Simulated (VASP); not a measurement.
Something may be wrong with this VASP 6.6.1 calculation of Ca.

Contents of INCAR:

```
PREC = Low
ENCUT = 220
EDIFF = 1E-6
ISMEAR = -1
SIGMA = 0.05
LREAL = False
LASPH = True
NELM = 90
ALGO = Normal
ISIF = 3
LWAVE = False
LCHARG = False
GGA = CA
IBRION = 2
NSW = 30
EDIFFG = -0.02
```

File KPOINTS:

```
regular mesh
0
Gamma
  8 8 8
```

Contents of POSCAR:

```
Ca
1.0
   -2.2400000000      2.2400000000      2.2400000000
    2.2400000000     -2.2400000000      2.2400000000
    2.2400000000      2.2400000000     -2.2400000000
Ca
1
Direct
    0.0000000000      0.0000000000      0.0000000000
```

Potentials or basis: VASP PAW LDA potentials, release 64 (Ca_sv).

Command:

```bash
$ cat potpaw_LDA.64/Ca_sv/POTCAR > POTCAR
$ mpirun -np 1 vasp_std > vasp.out
```

OUTCAR:

```text
PREC = Low
   ENCUT = 220
   EDIFF = 1E-6
   ISMEAR = -1
   LREAL = False
   LASPH = True
   NELM = 90
   ISIF = 3
   GGA = CA
   IBRION = 2
   NSW = 30
   EDIFFG = -0.02

 ion  position               nearest neighbor table
   1  0.000  0.000  0.000-

  LATTYP: Found a body centered cubic cell.
 ALAT       =     4.4800000000

  Lattice vectors:

 A1 = (  -2.2400000000,   2.2400000000,   2.2400000000)
 A2 = (   2.2400000000,  -2.2400000000,   2.2400000000)
 A3 = (   2.2400000000,   2.2400000000,  -2.2400000000)

Analysis of symmetry for initial positions (statically):
=====================================================================
[... 243 lines left out ...]

 Free energy of the ion-electron system (eV)
  ---------------------------------------------------
[... 1 line left out ...]
  ext. energy  EPLUGINS =         0.00000000
  ---------------------------------------------------
  free energy    TOTEN  =        -2.28301931 eV

  energy without entropy =       -2.27452238  energy(sigma->0) =       -2.27877085

 E-fermi :   2.3551     XC(G=0):  -8.4064

 val. band max:        2.3501313481   @ k =   0.5000   0.5000   0.3750
 cond. band min:       2.3661637989   @ k =   0.5000   0.5000   0.2500
[... 1 line left out ...]
 Fermi energy:         2.3551414321

[... 288 lines left out ...]
 [... further k-points ...]

------------------------ aborting loop because EDIFF is reached ----------------------------------------

  FORCE on cell =-STRESS in cart. coord.  units (eV):
  Direction    XX          YY          ZZ          XY          YZ          ZX
  --------------------------------------------------------------------------------------
  -------------------------------------------------------------------------------------
  Total       -0.0135374     -0.0135374     -0.0135374     -0.0000000     -0.0000000      0.0000000
  in kB       -0.5878053     -0.5878053     -0.5878053     -0.0000000     -0.0000000      0.0000000
  external PRESSURE =      -0.5878053 kB  Pullay stress =       0.0000000 kB
[... 16 lines left out ...]
  FREE ENERGIE OF THE ION-ELECTRON SYSTEM (eV)
  ---------------------------------------------------
  free  energy   TOTEN  =        -2.2830193145 eV

  energy  without entropy=       -2.2745223767  energy(sigma->0) =       -2.27877085

 reached required accuracy - stopping structural energy minimisation
```

On the terminal:

```text
POSCAR found type information on POSCAR Ca
 POSCAR found :  1 types and       1 ions
 scaLAPACK will be used
 LDA part: xc-table for (Slater(with rela. corr.)+CA(PZ))
 , standard interpolation
 POSCAR, INCAR and KPOINTS ok, starting setup
 FFT: planning ... GRIDC
 FFT: planning ... GRID_SOFT
 FFT: planning ... GRID
 WAVECAR not read
 entering main loop
 curvature:   0.00 expect dE= 0.000E+00 dE for cont linesearch  0.000E+00
 trial: gam= 0.00000 g(F)=  0.103E-61 g(S)=  0.171E+00 ort = 0.000E+00 (trialstep = 0.100E+01)
 search vector abs. value=  0.171E+00
 bond charge predicted
 trial-energy change:   -0.101231  1 .order   -0.100874   -0.170997   -0.030752
 step:   1.2153(harm=  1.2193)  dis= 0.00000  next Energy=    -2.282577 (dE=-0.105E+00)
 bond charge predicted
 curvature:  -0.61 expect dE=-0.162E-04 dE for cont linesearch -0.162E-04
 trial: gam=-0.01230 g(F)=  0.293E-62 g(S)=  0.265E-04 ort = 0.213E-02 (trialstep = 0.104E+01)
 search vector abs. value=  0.421E-08
 reached required accuracy - stopping structural energy minimisation
```

How did it end, and where is the flaw?

The run converged. The input holds a flaw that was put in on purpose: cell relaxed at a low cutoff (ENCUT = 220; PREC = Low). The program doesn't stop on it, so the numbers can't be trusted though the run ends normally.

Time and hardware: of two timed runs behind this (LDA cell relaxation), the shorter took 3 s of wall time and the longer 14 s, on one MPI rank of Intel Xeon 6975P-C (Granite Rapids). The hosts were shared, so the times are rough.
